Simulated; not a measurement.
# Calculated field gradients at the nuclei for K3CaPCO7

The cell is a Materials Project structure (computed, not necessarily an observed phase), atoms as given.

```cif
data_K3CaPCO7
_symmetry_space_group_name_H-M 'P2_1/m'
_symmetry_Int_Tables_number 11
_cell_length_a 5.7570
_cell_length_b 7.2839
_cell_length_c 9.9097
_cell_angle_alpha 90.000
_cell_angle_beta 91.361
_cell_angle_gamma 90.000
loop_
_atom_site_label
_atom_site_type_symbol
_atom_site_symmetry_multiplicity
_atom_site_Wyckoff_symbol
_atom_site_fract_x
_atom_site_fract_y
_atom_site_fract_z
K1 K 2 e 0.2380 0.2500 0.9169
K2 K 4 f 0.7438 0.0062 0.7392
Ca Ca 2 e 0.2214 0.7500 0.6336
P P 2 e 0.2938 0.2500 0.5822
C C 2 e 0.2605 0.7500 0.9257
O13 O 2 e 0.7273 0.2500 0.9432
O14 O 2 e 0.0586 0.7500 0.8625
O15 O 2 e 0.4492 0.7500 0.8548
O16 O 4 f 0.2333 0.0753 0.6660
O18 O 2 e 0.5604 0.2500 0.5555
O19 O 2 e 0.8429 0.7500 0.5554
```

One atom of each set is listed.

The numbers come from a DFT calculation (PBE, plane waves and PAW, scalar-relativistic, 420 eV cutoff, Γ-centred 4×3×2 k-points, Fermi–Dirac smearing 0.02 eV).

C_Q = eQV_zz/h, which is 24.18 MHz for Q = 1 b and V_zz = 10²¹ V/m²; η = (V_xx − V_yy)/V_zz.

39K: I = 3/2, Q = 60.30 mb; Ca-43: I = 7/2, Q = -40.80 mb; O-17: I = 5/2, Q = -25.58 mb. Quadrupole moments are those of Pyykkö's year-2017 table.

Task: What field gradients does the calculation give at each kind of site?

Result: 

```json
{"site": "K1", "atoms": "2", "first shell": "6 O at 2.79–2.96 Å", "V_zz (10²¹ V/m²)": "3.56", "η": "0.48", "C_Q (MHz)": "5.19"}
{"site": "K2", "atoms": "4", "first shell": "7 O at 2.68–3.05 Å", "V_zz (10²¹ V/m²)": "1.39", "η": "0.70", "C_Q (MHz)": "2.02"}
{"site": "Ca", "atoms": "2", "first shell": "6 O at 2.28–2.53 Å", "V_zz (10²¹ V/m²)": "1.56", "η": "0.57", "C_Q (MHz)": "-1.54"}
{"site": "P", "atoms": "2", "first shell": "4 O at 1.56 Å", "V_zz (10²¹ V/m²)": "-0.34", "η": "0.77", "C_Q (MHz)": "–"}
{"site": "C", "atoms": "2", "first shell": "3 O at 1.30–1.31 Å", "V_zz (10²¹ V/m²)": "2.51", "η": "0.05", "C_Q (MHz)": "–"}
{"site": "O13", "atoms": "2", "first shell": "1 C at 1.30 Å; also 4 K at 2.69–2.96 Å", "V_zz (10²¹ V/m²)": "11.80", "η": "0.97", "C_Q (MHz)": "-7.30"}
{"site": "O14", "atoms": "2", "first shell": "1 C at 1.31 Å; also 1 Ca at 2.47 Å, 3 K at 2.81–2.86 Å", "V_zz (10²¹ V/m²)": "11.82", "η": "0.88", "C_Q (MHz)": "-7.31"}
{"site": "O15", "atoms": "2", "first shell": "1 C at 1.31 Å; also 1 Ca at 2.53 Å, 3 K at 2.79–2.86 Å", "V_zz (10²¹ V/m²)": "11.87", "η": "0.82", "C_Q (MHz)": "-7.34"}
{"site": "O16", "atoms": "4", "first shell": "1 P at 1.56 Å; also 1 Ca at 2.39 Å, 3 K at 2.79–3.05 Å", "V_zz (10²¹ V/m²)": "8.61", "η": "0.02", "C_Q (MHz)": "-5.33"}
{"site": "O18", "atoms": "2", "first shell": "1 P at 1.56 Å, 1 Ca at 2.28 Å, angle 135°; also 2 K at 2.74 Å", "V_zz (10²¹ V/m²)": "8.66", "η": "0.14", "C_Q (MHz)": "-5.35"}
{"site": "O19", "atoms": "2", "first shell": "1 P at 1.56 Å, 1 Ca at 2.30 Å, angle 139°; also 2 K at 2.68 Å", "V_zz (10²¹ V/m²)": "8.77", "η": "0.12", "C_Q (MHz)": "-5.42"}
```

At O18 and O19 V_zz points along the shorter of its two bonds, to P (within 1°) in each case. At C V_zz stands upright on the plane through its three neighbours (within 1°). At O16 V_zz points along its bond to P (within 2°).

P, C have no stable isotope with a ground-state quadrupole moment in the table, so no C_Q is given.

The largest force is 0.3 eV/Å, so the atoms aren't at the calculated equilibrium and relaxing them would move these values. Where η is near 1 the sign of V_zz means little.

Hardware: 1 thread of Arm Neoverse V1 (aarch64; 8 cores open to the job, memory cap 2.5 GiB, no GPU), a shared host with a load of 0.5 a core. Wall time 79 s, CPU time 78 s, peak memory 0.86 GiB.
